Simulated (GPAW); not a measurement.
A run of GPAW 26.7.0 is set up as follows.

run.py

```python
from ase import Atoms
from ase.dft.bandgap import bandgap
from ase.io import write
from ase.units import GPa
from gpaw import GPAW, PW, setup_paths

setup_paths.insert(0, '.')

atoms = Atoms(['Ag', 'Nb', 'O', 'O', 'O'],
              cell=[[4.023986, 0.0, 0.0],
                    [0.0, 4.023986, 0.0],
                    [0.0, 0.0, 4.023986]],
              scaled_positions=[[0.5, 0.5, 0.5],
                                [0.0, 0.0, 0.0],
                                [0.0, 0.0, 0.5],
                                [0.0, 0.5, 0.0],
                                [0.5, 0.0, 0.0]],
              pbc=True)

calc = GPAW(mode=PW(600),
            xc='PBEsol',
            kpts={'size': (5, 5, 5), 'gamma': True},
            occupations={'name': 'fermi-dirac', 'width': 0.05},
            nbands=42,
            maxiter=120,
            txt='gpaw.txt')
atoms.calc = calc
energy = atoms.get_potential_energy()
forces = atoms.get_forces()
stress = atoms.get_stress()
calc.write('gs.gpw')
write('result.traj', atoms)
print(f'Energy: {energy:.6f} eV')
print('Forces (eV/A):')
print(forces.round(4))
print('Stress (GPa):', (stress / GPa).round(3))
print('Fermi level:', round(calc.get_fermi_level(), 4), 'eV')
print(f'Gap: {bandgap(calc)[0]:.4f} eV, direct: {bandgap(calc, direct=True)[0]:.4f} eV')
```

Potentials or basis: PAW data sets generated in the run's folder for this functional, pw.

Run with:

```sh
$ gpaw-setup -f PBEsol Ag Nb O
$ OMP_NUM_THREADS=1 python run.py
```

Estimate the pressure.

-15.5 GPa.

Predict the band gap on the k mesh.

1.44 eV, indirect (least direct gap 1.57 eV).

Caveat: the cutoff is short for stress and forces, so pressures can be off by a GPa or more; so large a pressure means that the cell lies far from this level's equilibrium, or that cutoff or potentials fall short; an odd mesh through Γ misses points on the zone boundary, where band edges often lie. As with any semilocal functional, this PBEsol gap is likely too small.

The PBEsol single point behind this (5 atoms in its input) took 22 s (wall time) on one thread of Arm Neoverse V2. The host was shared, so the time is rough.
